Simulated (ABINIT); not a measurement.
# CaCd (Pm-3m) in ABINIT: equation of state

How stiff is CaCd in PBE, and what volume does it want? The cell is scaled to several volumes.

Program: ABINIT 10.8.3 (patched build). These are calculated values, not measurements. Logs are shortened: lines on timing, memory, paths and dates and some standing lists are left out, and cuts for length are marked. The log counts tension as positive stress, the text compression.

## Step 1: Starting point

The structure is cubic, space group Pm-3m (No. 221). The conventional cell has a = 3.809 Å, b = 3.809 Å, c = 3.809 Å, α = 90.00°, β = 90.00°, γ = 90.00°. Around Cd (site symmetry m-3m) lie 8 Ca at 3.30 Å. Ca (site symmetry m-3m) is surrounded by 8 Cd at 3.30 Å.

The cell comes from a database or a generator and needn't be the stable form of this composition.

## Step 2: Equation of state, PBE

Contents of run.abi:

```
ndtset 7
getwfk -1
scalecart1 3*0.9795861087
scalecart2 3*0.9864848297
scalecart3 3*0.9932883884
scalecart4 3*1.0000000000
scalecart5 3*1.0066227096
scalecart6 3*1.0131594038
scalecart7 3*1.0196128224

pp_dirpath "./"
pseudos "Cd.GGA_PBE-JTH.xml, Ca.GGA_PBE-JTH.xml"

acell 3*1.0
rprim
     7.1984587233     0.0000000000     0.0000000000
     0.0000000000     7.1984587233     0.0000000000
     0.0000000000     0.0000000000     7.1984587233
ntypat 2
znucl 48 20
natom 2
typat 1 2
xred
     0.5000000000     0.5000000000     0.5000000000
     0.0000000000     0.0000000000     0.0000000000

ecut 22.0
pawecutdg 44.0

kptopt 1
ngkpt 7 7 7
nshiftk 1
shiftk 0.0 0.0 0.0

ixc 11

nband 15
occopt 3
tsmear 0.05 eV

nstep 100
tolvrs 1.0e-9

iomode 3
prtwf 1
prtden 0
prteig 0
prtebands 0
enunit 1
```

Potentials or basis: JTH PAW PBE v2.0.

The run is started by

```sh
> abinit run.abi > log 2>&1
```

run.abo:

```text
.Version 10.8.3 of ABINIT
 DATASET    1 : space group Pm -3 m (#221); Bravais cP (primitive cubic)
================================================================================
 Values of the parameters that define the memory need for DATASET  1.
     intxc =       0    ionmov =       0      iscf =      17    lmnmax =      18
     lnmax =       6     mgfft =      30  mpssoang =       3    mqgrid =    3001
     natom =       2  nloc_mem =       2    nspden =       1   nspinor =       1
    nsppol =       1      nsym =      48    n1xccc =       1    ntypat =       2
    occopt =       3   xclevel =       2
       mpw =        1751          nfft =       27000          nkpt =          20
 PAW method is used; the additional fine FFT grid is defined by:
   mgfftf=        45    nfftf =     91125
================================================================================
================================================================================
[... 71 lines left out ...]
 DATASET    7 : space group Pm -3 m (#221); Bravais cP (primitive cubic)
================================================================================
 Values of the parameters that define the memory need for DATASET  7.
     intxc =       0    ionmov =       0      iscf =      17    lmnmax =      18
     lnmax =       6     mgfft =      32  mpssoang =       3    mqgrid =    3001
     natom =       2  nloc_mem =       2    nspden =       1   nspinor =       1
    nsppol =       1      nsym =      48    n1xccc =       1    ntypat =       2
    occopt =       3   xclevel =       2
       mpw =        1965          nfft =       32768          nkpt =          20
 PAW method is used; the additional fine FFT grid is defined by:
   mgfftf=        45    nfftf =     91125
================================================================================
================================================================================

--------------------------------------------------------------------------------
------------- Echo of variables that govern the present computation ------------
--------------------------------------------------------------------------------
 -outvars: echo values of preprocessed input variables --------
            acell      1.0000000000E+00  1.0000000000E+00  1.0000000000E+00 Bohr
              amu      1.12411000E+02  4.00780000E+01
             ecut      2.20000000E+01 Hartree
           enunit           1
           getwfk          -1
              ixc          11
           jdtset        1    2    3    4    5    6    7
         kptrlatt        7    0    0      0    7    0      0    0    7
          kptrlen1     4.93605712E+01
          kptrlen2     4.97081923E+01
          kptrlen3     5.00510182E+01
          kptrlen4     5.03892111E+01
          kptrlen5     5.07229242E+01
          kptrlen6     5.10523030E+01
          kptrlen7     5.13774857E+01
            natom           2
            nband          15
           ndtset           7
            ngfft1         30      30      30
            ngfft2         30      30      30
            ngfft3         32      32      32
            ngfft4         32      32      32
            ngfft5         32      32      32
            ngfft6         32      32      32
            ngfft7         32      32      32
          ngfftdg          45      45      45
             nkpt          20
            nstep         100
             nsym          48
           ntypat           2
           occopt           3
        pawecutdg      4.40000000E+01 Hartree
         pawxcdev           0
           prtden           0
        prtebands           0
           prteig           0
            rprim1     7.0515101694E+00  0.0000000000E+00  0.0000000000E+00
                       0.0000000000E+00  7.0515101694E+00  0.0000000000E+00
                       0.0000000000E+00  0.0000000000E+00  7.0515101694E+00
            rprim2     7.1011703278E+00  0.0000000000E+00  0.0000000000E+00
                       0.0000000000E+00  7.1011703278E+00  0.0000000000E+00
                       0.0000000000E+00  0.0000000000E+00  7.1011703278E+00
            rprim3     7.1501454642E+00  0.0000000000E+00  0.0000000000E+00
                       0.0000000000E+00  7.1501454642E+00  0.0000000000E+00
                       0.0000000000E+00  0.0000000000E+00  7.1501454642E+00
            rprim4     7.1984587233E+00  0.0000000000E+00  0.0000000000E+00
                       0.0000000000E+00  7.1984587233E+00  0.0000000000E+00
                       0.0000000000E+00  0.0000000000E+00  7.1984587233E+00
            rprim5     7.2461320250E+00  0.0000000000E+00  0.0000000000E+00
                       0.0000000000E+00  7.2461320250E+00  0.0000000000E+00
                       0.0000000000E+00  0.0000000000E+00  7.2461320250E+00
            rprim6     7.2931861484E+00  0.0000000000E+00  0.0000000000E+00
                       0.0000000000E+00  7.2931861484E+00  0.0000000000E+00
                       0.0000000000E+00  0.0000000000E+00  7.2931861484E+00
            rprim7     7.3396408158E+00  0.0000000000E+00  0.0000000000E+00
                       0.0000000000E+00  7.3396408158E+00  0.0000000000E+00
                       0.0000000000E+00  0.0000000000E+00  7.3396408158E+00
          spgroup         221
           tolvrs      1.00000000E-09
           tsmear      1.83746611E-03 Hartree
            typat      1  2
           useylm           1
           xangst1     1.8657492408E+00  1.8657492408E+00  1.8657492408E+00
                       0.0000000000E+00  0.0000000000E+00  0.0000000000E+00
           xangst2     1.8788887528E+00  1.8788887528E+00  1.8788887528E+00
                       0.0000000000E+00  0.0000000000E+00  0.0000000000E+00
           xangst3     1.8918470159E+00  1.8918470159E+00  1.8918470159E+00
                       0.0000000000E+00  0.0000000000E+00  0.0000000000E+00
           xangst4     1.9046301537E+00  1.9046301537E+00  1.9046301537E+00
                       0.0000000000E+00  0.0000000000E+00  0.0000000000E+00
           xangst5     1.9172439661E+00  1.9172439661E+00  1.9172439661E+00
                       0.0000000000E+00  0.0000000000E+00  0.0000000000E+00
           xangst6     1.9296939510E+00  1.9296939510E+00  1.9296939510E+00
                       0.0000000000E+00  0.0000000000E+00  0.0000000000E+00
           xangst7     1.9419853266E+00  1.9419853266E+00  1.9419853266E+00
                       0.0000000000E+00  0.0000000000E+00  0.0000000000E+00
            xcart1     3.5257550847E+00  3.5257550847E+00  3.5257550847E+00
                       0.0000000000E+00  0.0000000000E+00  0.0000000000E+00
            xcart2     3.5505851639E+00  3.5505851639E+00  3.5505851639E+00
                       0.0000000000E+00  0.0000000000E+00  0.0000000000E+00
            xcart3     3.5750727321E+00  3.5750727321E+00  3.5750727321E+00
                       0.0000000000E+00  0.0000000000E+00  0.0000000000E+00
            xcart4     3.5992293616E+00  3.5992293616E+00  3.5992293616E+00
                       0.0000000000E+00  0.0000000000E+00  0.0000000000E+00
            xcart5     3.6230660125E+00  3.6230660125E+00  3.6230660125E+00
                       0.0000000000E+00  0.0000000000E+00  0.0000000000E+00
            xcart6     3.6465930742E+00  3.6465930742E+00  3.6465930742E+00
                       0.0000000000E+00  0.0000000000E+00  0.0000000000E+00
            xcart7     3.6698204079E+00  3.6698204079E+00  3.6698204079E+00
                       0.0000000000E+00  0.0000000000E+00  0.0000000000E+00
             xred      5.0000000000E-01  5.0000000000E-01  5.0000000000E-01
                       0.0000000000E+00  0.0000000000E+00  0.0000000000E+00
            znucl       48.00000   20.00000

================================================================================

 chkinp: Checking input parameters for consistency, jdtset=   1.

 chkinp: Checking input parameters for consistency, jdtset=   2.
[... 40 lines left out ...]
 getcut: wavevector=  0.0000  0.0000  0.0000  ngfft=  45  45  45
         ecut(hartree)=     44.000   => boxcut(ratio)=   2.08968

--- Pseudopotential description ------------------------------------------------
- pspini: atom type   1  psp file is ./Cd.GGA_PBE-JTH.xml
 Pseudopotential format is: paw10
 basis_size (lnmax)=  6 (lmn_size= 18), orbitals=   0   0   1   1   2   2
 Spheres core radius: rc_sph= 2.50233826
 Shapefunction is BESSEL type: shapef(r,l)=aa(1,l)*jl(q(1,l)*r)+aa(2,l)*jl(q(2,l)*r)
 Radius for shape functions =  2.31074885
 Compensation charge density is not taken into account in XC energy/potential

- pspini: atom type   2  psp file is ./Ca.GGA_PBE-JTH.xml
 Pseudopotential format is: paw10
 basis_size (lnmax)=  6 (lmn_size= 18), orbitals=   0   0   1   1   2   2
 Spheres core radius: rc_sph= 1.91415326
 Shapefunction is SIN type: shapef(r)=[sin(pi*r/rshp)/(pi*r/rshp)]**2
 Radius for shape functions =  1.70813664
 Compensation charge density is not taken into account in XC energy/potential

   9.25291157E+02                                ecore*ucvol(ha*bohr**3)
--------------------------------------------------------------------------------

[... 1278 lines left out ...]
-Cartesian components of stress tensor (GPa)         [Pressure= -8.5851E-01 GPa]
- sigma(1 1)=  8.58507173E-01  sigma(3 2)=  0.00000000E+00
- sigma(2 2)=  8.58507173E-01  sigma(3 1)=  0.00000000E+00
- sigma(3 3)=  8.58507173E-01  sigma(2 1)=  0.00000000E+00

== END DATASET(S) ==============================================================
================================================================================

 -outvars: echo values of variables after computation  --------
            acell      1.0000000000E+00  1.0000000000E+00  1.0000000000E+00 Bohr
           etotal1    -8.4621781886E+01
           etotal2    -8.4622573020E+01
           etotal3    -8.4623136260E+01
           etotal4    -8.4623493368E+01
           etotal5    -8.4623664926E+01
           etotal6    -8.4623669115E+01
           etotal7    -8.4623524720E+01
            fcart1    -0.0000000000E+00 -0.0000000000E+00 -0.0000000000E+00
                      -0.0000000000E+00 -0.0000000000E+00 -0.0000000000E+00
            fcart2    -0.0000000000E+00 -0.0000000000E+00 -0.0000000000E+00
                      -0.0000000000E+00 -0.0000000000E+00 -0.0000000000E+00
            fcart3    -0.0000000000E+00 -0.0000000000E+00 -0.0000000000E+00
                      -0.0000000000E+00 -0.0000000000E+00 -0.0000000000E+00
            fcart4    -0.0000000000E+00 -0.0000000000E+00 -0.0000000000E+00
                      -0.0000000000E+00 -0.0000000000E+00 -0.0000000000E+00
            fcart5    -0.0000000000E+00 -0.0000000000E+00 -0.0000000000E+00
                      -0.0000000000E+00 -0.0000000000E+00 -0.0000000000E+00
[... 38 lines left out ...]
                       0.0000000000E+00  0.0000000000E+00  0.0000000000E+00
           xangst1     1.8657492408E+00  1.8657492408E+00  1.8657492408E+00
                       0.0000000000E+00  0.0000000000E+00  0.0000000000E+00
           xangst2     1.8788887528E+00  1.8788887528E+00  1.8788887528E+00
                       0.0000000000E+00  0.0000000000E+00  0.0000000000E+00
           xangst3     1.8918470159E+00  1.8918470159E+00  1.8918470159E+00
                       0.0000000000E+00  0.0000000000E+00  0.0000000000E+00
           xangst4     1.9046301537E+00  1.9046301537E+00  1.9046301537E+00
                       0.0000000000E+00  0.0000000000E+00  0.0000000000E+00
           xangst5     1.9172439661E+00  1.9172439661E+00  1.9172439661E+00
                       0.0000000000E+00  0.0000000000E+00  0.0000000000E+00
           xangst6     1.9296939510E+00  1.9296939510E+00  1.9296939510E+00
                       0.0000000000E+00  0.0000000000E+00  0.0000000000E+00
           xangst7     1.9419853266E+00  1.9419853266E+00  1.9419853266E+00
                       0.0000000000E+00  0.0000000000E+00  0.0000000000E+00
             xred      5.0000000000E-01  5.0000000000E-01  5.0000000000E-01
                       0.0000000000E+00  0.0000000000E+00  0.0000000000E+00
 Calculation completed.
```

It took 2.3 min on 1 thread of Arm Neoverse V2, shared host; peak memory 0.15 GiB.

What came out:

```yaml
Equilibrium_volume: 28.48 Å³/atom
Bulk_modulus: 32 GPa
Pressure_derivative_of_the_bulk_modulus: 4.4
```

Energy against volume, from the lowest point:
| volume (Å³/atom) | energy (meV/atom) |
| --- | --- |
| 25.979 | 25.68 |
| 26.532 | 14.91 |
| 27.084 | 7.25 |
| 27.637 | 2.39 |
| 28.190 | 0.06 |
| 28.743 | 0.00 |
| 29.295 | 1.96 |

Caveat: pressures at fixed basis lie under the slope of the energies.
